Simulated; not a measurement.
# A series in volume per atom on YGa2

All results are calculated. Periodic Kohn-Sham DFT of a crystal at fixed atoms; pressure and stress are positive in compression; the energy is the free energy less that of spherical unpolarised free atoms; site moments are those in the method's own spheres, positive along +z.

Cell of the first row (space group P6/mmm, No. 191):
```
CELL_PARAMETERS angstrom
4.12500 0.00000 0.00000
-2.06250 3.57240 0.00000
0.00000 0.00000 4.02810
ATOMIC_POSITIONS crystal
Y 0.00000 0.00000 0.00000
Ga 0.33333 0.66667 0.50000
Ga 0.66667 0.33333 0.50000
```

Settings of every row: method frozen-core PAW; functional LDA; relativity scalar; k mesh 11x11x10; filling fermi-dirac; smearing width 0.03 eV; wave cutoff 420 eV; paw set soft_2.

Atom start moment: 0 on all atoms.

Limits: PAW files made with PBE.

| row | volume per atom (Å³) | pressure (GPa) |
| --- | --- | --- |
| 1 | 19.786 | -0.99 |
| 2 | 20.628 | -4.351 |
| 3 | 21.049 | -5.756 |
| 4 | 21.26 | ? |
| 5 | 21.891 | -8.108 |

Question: what pressure should row 4 give?

Worked fit of pressure. Take u = (V_r/V)^(2/3) − 1 with V_r = 20.838 Å³ an atom, which is twice the finite (Eulerian) strain; such expansions in the strain, on which the Birch-Murnaghan equation of state is built, carry the rest volume and the bulk modulus. The shown rows have u = 0.03514, 0.00678, -0.00669, -0.03233. Least squares give pressure = −5.0733 + 104.557 × u + 331.03 × u² GPa; a straight line predicts inner rows, each left out in turn, worse (root mean square 0.25 against 0.0039 GPa). The rows lie off it by 0.000, -0.002, 0.002, 0.000. The withheld row has u = -0.01328, so the fit gives −5.0733 + 104.557 × (-0.01328) + 331.03 × (-0.01328)² = -6.403 GPa.

The calculation gave -6.398 GPa. The fit lies 0.005 GPa (0.07 % of the column's range) below it; its largest miss of a shown row is 0.002 GPa.

Run times: 5 timed runs behind this (inputs of 3 atoms) took 7.3 to 28 s of wall time each (median 9.9 s), on one thread of Arm Neoverse V2. Launch command: `dft run input.yaml --threads 1 --pin off --max-ram 4096MiB --backend cpu --events-out ev --progress --plain --runs-dir out`. The hosts were shared, so the times are rough. The program was a development build.
